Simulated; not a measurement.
Input and command of a calculation (plane waves; scalar-relativistic PAW potentials unless the input names others):

```yaml
crystal:
  lattice:
    - [-3.6210708598, 0.0, 0.0]
    - [0.0, -3.6210708598, 0.0]
    - [0.0, 0.0, 12.0649169679]
  atoms:
    - { symbol: Zr, position: [1.0, 0.0, 0.6989618533] }
    - { symbol: Zr, position: [1.0, 0.0, 0.2611255633] }
    - { symbol: Zr, position: [0.5, 0.5, 0.0422074184] }
    - { symbol: Zr, position: [0.5, 0.5, 0.4800437083] }
    - { symbol: O, position: [0.0, 0.5, 0.7833714935] }
    - { symbol: O, position: [0.0, 0.5, 0.3455352035] }
    - { symbol: O, position: [1.0, 0.5, 0.1266170586] }
    - { symbol: O, position: [1.0, 0.5, 0.5644533485] }
    - { symbol: O, position: [0.5, 0.0, 0.8334703581] }
    - { symbol: O, position: [0.5, 0.0, 0.3956340681] }
    - { symbol: O, position: [0.5, 1.0, 0.1767159231] }
    - { symbol: O, position: [0.5, 1.0, 0.6145522131] }
basis:
  ecutwfc: 420
kpoints:
  mp_grid: { grid: [6, 6, 2] }
hamiltonian:
  xc: pbe
scf:
  occupations: { method: cold, width: 0.3 }
output:
  forces: true
  eigenvalues: true
  stress: true
```

```bash
dft run input.yaml --threads 2 --pin off --max-ram 5120MiB --backend cpu --events-out ev --progress --plain --runs-dir out
```

Abridged log:
```
Pseudopotentials: kind: paw
Pseudopotential: Zr, paw, valence charge 12, recommended cutoff 420 eV (normal)
Pseudopotential: O, paw, valence charge 6, recommended cutoff 420 eV (normal)
Functional definition: PBE
Crystal: 12 atoms, lattice volume = 158.197 Å³
Basis set: ecut = 420 eV, 3081 PW (Γ), exchange–correlation on 50×50×162 points (8 copies of the dense FFT grid, shifted against one another)
Bands: 60, of which v1, the nominal top of the filled ones, is band 48 counted from 1 (47 counted from 0)
Symmetry: 4 space group operations
Space group: Pmm2 (ITA 25), of the structure as read, at distance tolerance 5.4e-5 Å
k-points: 32 of 72
Initial density: superposition of atomic densities (neutral atoms: chi_scale 0, normalization atom), corrected by the library's trained network
Initial wavefunctions: pseudopotential atomic-orbital guess
Functional: x = pbe(κ = 0.804, μ = 0.21951497), c = pbe(β = 0.06672455)
SCF iter   1: F=—  HF=-21288.379618 eV  |F-HF|=—  |Δ(HF+E_count)|=         —  Δρ=1.38e-2  dr2=1.05e0  ethr=1.77e-3  ⟨swp⟩=4.3  Hψ=7053  notcnv=0
SCF iter   2: F=—  HF=-21288.349347 eV  |F-HF|=—  |Δ(HF+E_count)|=   3.03e-2  S|Δr|=    0.00e0  Δρ=5.10e-3  dr2=6.09e-2  ethr=1.10e-3  ⟨swp⟩=1.0  Hψ=2208  notcnv=0
SCF iter   3: F=—  HF=-21288.355178 eV  |F-HF|=—  |Δ(HF+E_count)|=   5.83e-3  S|Δr|=    0.00e0  Δρ=5.61e-3  dr2=6.16e-2  ethr=6.34e-5  ⟨swp⟩=2.0  Hψ=3029  notcnv=0
SCF iter   4: F=—  HF=-21288.344363 eV  |F-HF|=—  |Δ(HF+E_count)|=   1.08e-2  S|Δr|=    0.00e0  Δρ=1.72e-3  dr2=5.69e-3  ethr=6.34e-5  ⟨swp⟩=2.0  Hψ=3038  notcnv=0
SCF iter   5: F=—  HF=-21288.343364 eV  |F-HF|=—  |Δ(HF+E_count)|=   9.99e-4  S|Δr|=    0.00e0  Δρ=4.42e-4  dr2=3.82e-4  ethr=5.92e-6  ⟨swp⟩=2.0  Hψ=2674  notcnv=0
SCF iter   6: F=—  HF=-21288.343377 eV  |F-HF|=—  |Δ(HF+E_count)|=   1.33e-5  S|Δr|=    0.00e0  Δρ=2.40e-4  dr2=9.97e-5  ethr=3.98e-7  ⟨swp⟩=2.0  Hψ=2669  notcnv=0
SCF iter   7: F=—  HF=-21288.343365 eV  |F-HF|=—  |Δ(HF+E_count)|=   1.20e-5  S|Δr|=    0.00e0  Δρ=1.02e-4  dr2=1.54e-5  ethr=1.04e-7  ⟨swp⟩=2.0  Hψ=2699  notcnv=0
SCF iter   8: F=—  HF=-21288.343367 eV  |F-HF|=—  |Δ(HF+E_count)|=   1.07e-6  S|Δr|=    0.00e0  Δρ=6.00e-5  dr2=5.14e-6  ethr=1.60e-8  ⟨swp⟩=2.0  Hψ=2716  notcnv=0
SCF iter   9: F=—  HF=-21288.343369 eV  |F-HF|=—  |Δ(HF+E_count)|=   2.02e-6  S|Δr|=    0.00e0  Δρ=3.27e-5  dr2=1.92e-6  ethr=5.35e-9  ⟨swp⟩=2.0  Hψ=2454  notcnv=0
SCF iter  10: F=—  HF=-21288.343369 eV  |F-HF|=—  |Δ(HF+E_count)|=   5.07e-7  S|Δr|=    0.00e0  Δρ=2.02e-5  dr2=7.31e-7  ethr=2.00e-9  ⟨swp⟩=2.0  Hψ=2640  notcnv=0
SCF iter  11: F=—  HF=-21288.343369 eV  |F-HF|=—  |Δ(HF+E_count)|=   1.51e-8  S|Δr|=    0.00e0  Δρ=1.22e-5  dr2=2.69e-7  ethr=7.62e-10  ⟨swp⟩=2.0  Hψ=2504  notcnv=0
SCF iter  12: F=-21288.343369 eV  HF=-21288.343369 eV  |F-HF|=1.72e-8  |Δ(HF+E_count)|=   3.03e-9  S|Δr|=    0.00e0  Δρ=5.93e-6  dr2=5.25e-8  ethr=1.04e-10  ⟨swp⟩=10.9  Hψ=6655  notcnv=0
SCF 1 converged in 12 iterations: F = -21288.343369 eV  dr2 = 5.25e-8
SCF converged after 12 iterations
Stability not checked: this state was not tested for a lower state beside it, because cold or Methfessel-Paxton smearing, or corrected tetrahedra, fill the levels in a way that the test cannot read (fill_not_monotonic; see scf.lower_state_search)
Free energy (F): -21288.343369 eV
Harris-Foulkes:  -21288.343369 eV  (|F-HF|=1.72e-8)
Internal energy: -21288.357488 eV  (E = F + TS)
E sigma→0 (E₀):  -21288.348075 eV
Entropy (-TS):   0.014119 eV (1.177 meV/atom)
Fermi energy:    10.623343 eV
Step filling:    the computed levels leave a gap of 0.0096 eV = 0.0 smearing widths at the electron count; against every level under it full and every level over it empty, smearing changes F+E_penalty+E_count by +17.858 meV and its σ→0 estimate by +13.151 meV
--- Forces (eV/Å), atoms counted from 1 ---
  atom   1  Zr     0.00000000     0.00000000     2.53448391
  atom   2  Zr     0.00000000     0.00000000     1.96030188
  atom   3  Zr     0.00000000     0.00000000    -1.48881209
  atom   4  Zr     0.00000000     0.00000000     2.10243220
  atom   5  O      0.00000000     0.00000000     0.00882333
  atom   6  O      0.00000000     0.00000000    -1.00631930
  atom   7  O      0.00000000     0.00000000    -1.70851377
  atom   8  O      0.00000000     0.00000000    -1.06482973
  atom   9  O      0.00000000     0.00000000     1.93334160
  atom  10  O      0.00000000     0.00000000    -1.07288204
  atom  11  O      0.00000000     0.00000000    -1.29554480
  atom  12  O      0.00000000     0.00000000    -0.90249199
--- Stress (GPa, compression-positive) ---
        1.573436       0.000000       0.000000
        0.000000      -4.805788       0.000000
        0.000000       0.000000     -13.616263
  P = ⅓ Tr σ = -5.6162 GPa (-56.162 kbar)
```

Apart from outputs and empty bands, the input differs from a reference run on usual settings in scf.occupations.method: "gaussian" → "cold"; scf.occupations.width: 0.05 → 0.3. The reference, at the same geometry (not necessarily relaxed), gave pressure -5.65 GPa, largest force 2.540 eV/Å, no gap on the mesh. This run converged in 12 SCF iterations (reference: 12) with an energy at zero smearing 1.05 meV/atom above the reference's, pressure -5.62 GPa, largest force 2.534 eV/Å, no gap on the mesh. Its smearing width is looser than usual, and the result moved.

Time: 15 s on 2 threads of Arm Neoverse V2 (shared host), peak memory 0.5 GiB.